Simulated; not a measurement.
Runs of the program on LuBi. Symmetry: Fm-3m, No. 225, cubic system. Conventional cell: a = 6.204 Å, b = 6.204 Å, c = 6.204 Å, α = 90.00°, β = 90.00°, γ = 90.00°. Bi (site symmetry m-3m) has 6 Lu at 3.10 Å as nearest neighbours. Lu (site symmetry m-3m) is surrounded by 6 Bi at 3.10 Å. The cell comes from a database or a generator and needn't be the stable form of this composition.

| task | level | potentials or basis | spin | k mesh | cutoff (eV) | smearing | basis error allowed | pressure (GPa) |
| --- | --- | --- | --- | --- | --- | --- | --- | --- |
| band structure | PBEsol | all-electron LAPW, scalar-relativistic | off | 8 × 8 × 8 | 216 | fermi-dirac 0.05 eV | 0.001 eV/atom | -1.9 |
| band structure | LDA | all-electron LAPW, scalar-relativistic | off | 8 × 8 × 8 | 216 | fermi-dirac 0.05 eV | 0.001 eV/atom | (a) |
| band structure | PBEsol | all-electron LAPW, inner shells corrected to Dirac's equation | off | 8 × 8 × 8 | 216 | fermi-dirac 0.05 eV | 0.001 eV/atom | -1.9 |
| band structure | PBEsol | all-electron LAPW, non-relativistic | off | 8 × 8 × 8 | 214 | fermi-dirac 0.05 eV | 0.001 eV/atom | 2.4 |
| band structure | PBEsol | all-electron PAW datasets made for the crystal | off | 8 × 8 × 8 | 340 | fermi-dirac 0.05 eV | - | -1.9 |
| band structure | PBEsol | all-electron LAPW, scalar-relativistic | off | 6 × 6 × 6 | 216 | fermi-dirac 0.05 eV | 0.001 eV/atom | -1.9 |
| band structure | PBEsol | all-electron LAPW, relativistic spinors | SOC, no magnetisation | 6 × 6 × 6 | 216 | fermi-dirac 0.05 eV | 0.001 eV/atom | -2.4 |
| single point | PBEsol | all-electron LAPW, scalar-relativistic | off | 8 × 8 × 8 | 216 | gaussian 0.1 eV | 0.001 eV/atom | -1.9 |

Alike in all rows: cell as given.

**Question.** Estimate the missing entries.

**Answer.** (a) -3.9.

Caveats: the k mesh is thin for a metal, which can move the energy by tens of meV per atom (some runs); relativity is left out, which matters for the heavier elements (some runs).

Not every run made on this cell is shown here.

Wall-clock times with 2 atoms in the input: PBEsol band structure (5 runs), 12 to 21 s each; PBEsol single point, 16 s; LDA band structure, 26 s; PBEsol band structure with spin-orbit coupling, 2.9 min. They ran on one thread of various AMD EPYC, Arm Neoverse and Intel Xeon processors. Launch command: `dft run input.yaml --threads 1 --pin off --max-ram 3072MiB --backend cpu --events-out ev --progress --plain --runs-dir out`. Each time covers all that its run computed. The hosts were shared, and the program was a development build.
